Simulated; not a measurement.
# VO2 (P-1): further runs

One crystal, VO2, is run at these levels: revPBE+D3(BJ); tasks: single point, equation of state.

Everything below comes from runs of the program. Logs are shortened: lines on timing, memory, paths and dates and some standing lists are left out, and cuts for length are marked.

## (1) The crystal as given

The typed cell holds 12 atoms: a = 2.933 Å, b = 7.360 Å, c = 7.415 Å, α = 88.48°, β = 80.02°, γ = 81.12°.

The cell comes from a database or a generator and needn't be the stable form of this composition.

## (2) Single point, revPBE+D3(BJ), collinear spin, ferromagnetic start, 12.20 Å³/atom (volume scaled by 0.94)

input.yaml reads:

```yaml
crystal:
  lattice:
    - [2.8731023818, 0.0, 0.0]
    - [1.1128539746, 7.1230006037, 0.0]
    - [1.2590471136, -0.0013944052, 7.153813695]
  atoms:
    - { symbol: V, position: [0.332901, 0.818868, 0.481425], spin: 2.0 }
    - { symbol: V, position: [0.826388, 0.518521, 0.819471], spin: 2.0 }
    - { symbol: V, position: [0.173612, 0.481479, 0.180529], spin: 2.0 }
    - { symbol: V, position: [0.667099, 0.181132, 0.518575], spin: 2.0 }
    - { symbol: O, position: [0.214812, 0.63417, 0.94617] }
    - { symbol: O, position: [0.824, 0.946111, 0.366333] }
    - { symbol: O, position: [0.785188, 0.36583, 0.05383] }
    - { symbol: O, position: [0.176, 0.053889, 0.633667] }
    - { symbol: O, position: [0.130016, 0.296224, 0.380501] }
    - { symbol: O, position: [0.518604, 0.621017, 0.293706] }
    - { symbol: O, position: [0.481396, 0.378983, 0.706294] }
    - { symbol: O, position: [0.869984, 0.703776, 0.619499] }
hamiltonian:
  xc: revpbe
  pseudopotentials: { kind: paw }
  dispersion: d3bj
magnetization:
  spin_polarized: true
kpoints:
  mp_grid: { grid: [9, 4, 4] }
scf:
  occupations: { method: fermi_dirac, width: 0.05 }
output:
  forces: true
  stress: true
  eigenvalues: true
  write_density: true
  write_potential: true
  elf: true
  volumetric_format: npy
```

Potentials or basis: built-in PAW.

On the command line:

```sh
> dft run input.yaml --threads 2 --pin off --max-ram 5120MiB --backend cpu --events-out ev --progress --plain --runs-dir out
```

The program printed:

```text
Warning: RAYON_NUM_THREADS=2 ignored (pool sized by the plan → 2); use --threads N
Engine: dft, aarch64-unknown-linux-gnu
Pseudopotentials: kind: paw
Pseudopotential: V, paw, valence charge 13, recommended cutoff 420 eV (normal), V.paw
Pseudopotential: O, paw, valence charge 6, recommended cutoff 420 eV (normal), O.paw
Functional definition: revPBE
  parameter kappa = 1.245
  parameter beta = 0.06672455060314922
  exchange = pbe_x(kappa = kappa, mu = beta*pi^2/3)
  correlation = pbe_c(beta = beta)
Crystal: 12 atoms, lattice volume = 146.404 Å³
Basis set: ecut = 420 eV, 2853 PW (Γ), exchange–correlation on 40×100×100 points (8 copies of the dense FFT grid, shifted against one another)
Bands: 66, of which v1, the nominal top of the filled ones, is band 50 counted from 1 (49 counted from 0)
Symmetry: 2 space group operations
Space group: P-1 (ITA 2), of the structure as read, at distance tolerance 5.3e-5 Å
Magnetic group: BNS 2.4 (UNI 4), of the structure as read, at distance tolerance 5.3e-5 Å
k-points: 74 of 144
Non-local potential: V, projectors of the file, l = 0: 3, l = 1: 2, l = 2: 3, l = 3: 1
Non-local potential: O, projectors of the file, l = 0: 2, l = 1: 2, l = 2: 1
PAW form: soft (Blöchl's): semilocal exchange-correlation on the pseudo side does not see the compensation charge
PAW frozen core: V, regenerated for the run's functional, and the local potential with it (the file was generated under x = pbe(κ = 0.804, μ = 0.2195149727645171), c = pbe(β = 0.06672455060314922))
PAW frozen core: O, regenerated for the run's functional, and the local potential with it (the file was generated under x = pbe(κ = 0.804, μ = 0.2195149727645171), c = pbe(β = 0.06672455060314922))
PAW one-centre angular grid: V, 590 points (default); XC on 64 Gauss nodes
PAW one-centre angular grid: O, 110 points (default); XC on 64 Gauss nodes
Initial density: superposition of atomic densities (chi_scale 0.1, normalization cell, long waves kept (reshape's long-wave potential 0.22 eV rms))
Starting moments: Σ|m| = 8 μB on 4 of 12 sites
Initial wavefunctions: pseudopotential atomic-orbital guess
Functional: x = revpbe(κ = 1.245, μ = 0.2195149727645171), c = pbe(β = 0.06672455060314922)
SCF iter   1: F=—  HF=-16225.621987 eV  |F-HF|=—  |Δ(HF+E_count)|=         —  Δρ=5.00e-2 (↑3.94e-2 ↓5.00e-2)  dr2=4.94e0  dr2_m=1.76e0  M=4.000 μB ∫|m|=4.954 μB  β_m=0.30  ethr=3.10e-3  ⟨swp⟩=6.0  Hψ=34376  notcnv=0
Mixer restart at iter 1: flushing history
preconditioner: auto → none  [metal: Δε(μ)=0.003 eV  Ē_g=10.098 eV  σ=0.050 eV  W_gap=0.01  n_scr=38 (ndim 8)  ℏωp=25.3 eV  f_vac=0.158  D(μ)=6.92/eV (n_scr^D=66)  sad-step TF]
SCF iter   2: F=—  HF=-16224.242955 eV  |F-HF|=—  |Δ(HF+E_count)|=    1.38e0  Δρ=3.81e-2 (↑2.55e-2 ↓3.81e-2)  dr2=3.47e0  dr2_m=8.53e-1  M=4.000 μB ∫|m|=5.019 μB  β_m=0.63  ethr=3.10e-3  ⟨swp⟩=2.0  Hψ=12669  notcnv=0  defer=578
SCF iter   3: F=—  HF=-16224.589313 eV  |F-HF|=—  |Δ(HF+E_count)|=   3.46e-1  Δρ=3.38e-2 (↑3.38e-2 ↓2.00e-2)  dr2=4.31e0  dr2_m=8.62e-2  M=4.000 μB ∫|m|=4.697 μB  β_m=0.49  ethr=3.10e-3  ⟨swp⟩=3.5  Hψ=21611  notcnv=1  defer=578
[... 17 lines left out ...]
WARN: The input density's exchange-correlation potential varies sharply where the density is thin. Do not read a vacuum level from v_tot or v_xc, or from such a field of the output density. On a cell that repeats whose density bears no net charge and no dipole along the vacuum's axis use v_es (v_loc + v_h of the components); under efield.dipole_correction with no amplitude use v_es + v_field, which holds any external_charges[].barrier, or the levels of the report's work_function block, which leave it out; under a non-zero efield.amplitude the vacuum is tilted and has no level; on a cell that repeats and bears such a dipole with no correction it is tilted too, and efield.dipole_correction with no amplitude gives each side of its ramp a level where efield: is served; in a cell that repeats whose density bears a net charge (total_charge, or a fill off its count) it is curved and has none; of a slab under crystal.periodic whose density bears no net charge use v_es, which has a level on each side, short of where the two are joined; of another it falls or rises all the way out and has none; of a slab beside external_charges read slab_vacuum_level instead, which it has where they leave it neutral. The grid or the basis barely resolves most such structure, and the values can differ between equally converged runs; as a rule a tighter scf.convergence.dr2_threshold does not remove it. Where the density itself ripples (under the LDA too) a higher basis.ecutwfc lessens it. The files hold the spikes' plane waves up to the density's cutoff. Files: v_tot and the like, and their columns of v_z.tsv (output.write_potential); v_xc and the like, and their columns of v_comp_z.tsv (output.write_potential_components); where files of the output density stand in their place, no point of their own thin density is over the threshold below, and this is of outcome.potential() and, of a run that writes arrays (npy), the arrays of these names. Measured: with its Gaussian average of σ = 0.25 Å subtracted twice, the exchange-correlation potential is over 0.1 eV at 205 of the grid points where the equally averaged density (valence and model cores) is under 1e-3 e/Å³, and 3.73 eV at the most among them, at an averaged density of 9.7e-4 e/Å³. See output.write_potential in the manual, Limitations
SCF converged after 17 iterations
Magnetization: 4.0000 μB (52.0000 up, 48.0000 down)
Absolute magnetization: 4.8571 μB (∫|ρ↑−ρ↓|, with the PAW one-centre terms)
Spin contamination: 0.0715 ħ² per cell (⟨S²⟩ above its minimum at these occupations)
Per-site moments (μB) at R_I (Å): [(0.7984411651086465, 0.7490413518848046), (0.7976352554146121, 0.7498626380055193), (0.7976352554146121, 0.7498626380055196), (0.7984411651086465, 0.7490413518848046), (-0.02406849006015538, 0.7685809791358902), (-0.024027137706568433, 0.7696427261829547), (-0.024068490060155334, 0.7685809791358901), (-0.02402713770656846, 0.7696427261829548), (-0.07151014857205984, 0.7490413518848046), (-0.06983308646364779, 0.7498626380055196), (-0.06983308646364783, 0.7498626380055193), (-0.07151014857205991, 0.7490413518848046)]
Free energy (F): -16223.856768 eV
Harris-Foulkes:  -16223.856768 eV  (|F-HF|=9.05e-8)
Internal energy: -16223.809333 eV  (E = F + TS)
E sigma→0 (E₀):  -16223.833051 eV
Entropy (-TS):   -0.047435 eV (-3.953 meV/atom)
Fermi energy:    7.906035 eV
--- Per-component energies (eV) ---
  E_band       = -1209.872603
  E_kinetic    = 2746.514354
  E_local      = -11810.815395  (includes V_loc(G=0)·N_el)
  E_nonlocal   = 178.063163
  E_hartree    = 5072.503090
  E_xc         = -1114.617201
  E_vxc        = -1415.126414  (∫ρ·V_xc dr)
  E_paw        = -5725.065660  (= ΣΔE_a)
  E_vpaw       = -1053.535053  (= ΣTr[D̂ρ^β])
  E_aug_tail   = 0.020261  (compensation charges beyond the density's cutoff)
  E_ewald      = -5565.616079
  E_disp       = -4.522746  (pairwise vdW)
  E_core_change = -0.273121  (= ΣΔE_core)
  E_smearing   = -0.047435  (= −TS)
  E_closure    = -0.000000  (closes the sum)
  Σ components = -16223.856768   (vs F -16223.856768, Δ=0.00e0)
--- Forces (eV/Å), atoms counted from 1 ---
  atom   1  V      0.06320632    -0.26252751    -0.50702972
  atom   2  V     -0.05573609     0.54080699    -0.34932123
  atom   3  V      0.05573609    -0.54080699     0.34932123
  atom   4  V     -0.06320632     0.26252751     0.50702972
  atom   5  O      0.54866384     0.52125839     0.38230098
  atom   6  O      0.52077531     0.38174781    -0.52147161
  atom   7  O     -0.54866384    -0.52125839    -0.38230098
  atom   8  O     -0.52077531    -0.38174781     0.52147161
  atom   9  O      0.50479084     0.59339920    -0.71913262
  atom  10  O      0.49228864     0.68214409     0.53858088
  atom  11  O     -0.49228864    -0.68214409    -0.53858088
  atom  12  O     -0.50479084    -0.59339920     0.71913262
  max |Σ_I F_I| component: 0.00e0 eV/Å
--- Stress (GPa, compression-positive) ---
        2.500832       5.167535       0.692107
        5.167536       2.043978       0.093011
        0.692099       0.093008       1.865860
  P = ⅓ Tr σ = 2.1369 GPa (21.369 kbar)
--- Band table (eV; the first three rows and the last of 148) ---
  k-point 0 ↑: bands = ["-58.2711", "-58.2626", "-58.2498", "-58.2424", "-32.1912", "-32.1543", "-32.0955", "-32.0897", "-32.0151", "-31.9873", "-31.9518", "-31.9356", "-31.9325", "-31.9298", "-31.9135", "-31.8998", "-12.2559", "-11.6178", "-11.2839", "-11.2791", "-10.5683", "-10.5051", "-10.4087", "-10.4009", "0.7664", "0.7697", "1.0727", "1.1860", "1.5769", "1.9285", "1.9584", "2.0213", "2.2187", "2.2739", "2.8330", "2.9747", "3.0073", "3.7646", "4.2720", "4.3421", "4.5082", "4.5259", "4.7182", "4.7400", "5.3252", "5.4305", "5.5285", "5.5608", "7.4777", "7.6397", "7.6885", "7.6919", "7.8511", "7.9798", "7.9854", "8.0402", "8.5804", "8.6607", "8.6792", "9.5415", "10.6847", "10.9320", "10.9827", "11.7050", "11.8383", "11.9417"]
[... 3 lines left out ...]
```

Wall time 88 s (2 threads of Arm Neoverse V2, shared host); peak memory 1.1 GiB.

What came out:

```
Free energy            : -16223.8568 eV
Pressure               : 2.1 GPa
Largest force          : 1.060 eV/Å
Band gap on the k mesh : none (metal or under the smearing width)
Net moment             : 4.00 μB per cell
Absolute moment        : 4.86 μB per cell
Site moments           : V +0.80; O -0.02, -0.07 μB
```

Caveat: the pressure holds a Pulay correction of +0.6 GPa for the finite cutoff; semilocal functionals often make such compounds metallic where correlation or magnetic order opens a gap, which also shifts bond lengths; pairwise dispersion overbinds metals, which lowers pressure and volume; the PAW data sets come from PBE, with cores solved anew for the run's functional, which leaves a small shift of forces and pressure; forces of over 1 eV/Å show positions far from the minimum, so gaps and moduli don't describe the material at rest.

[end of part 1 of 2]
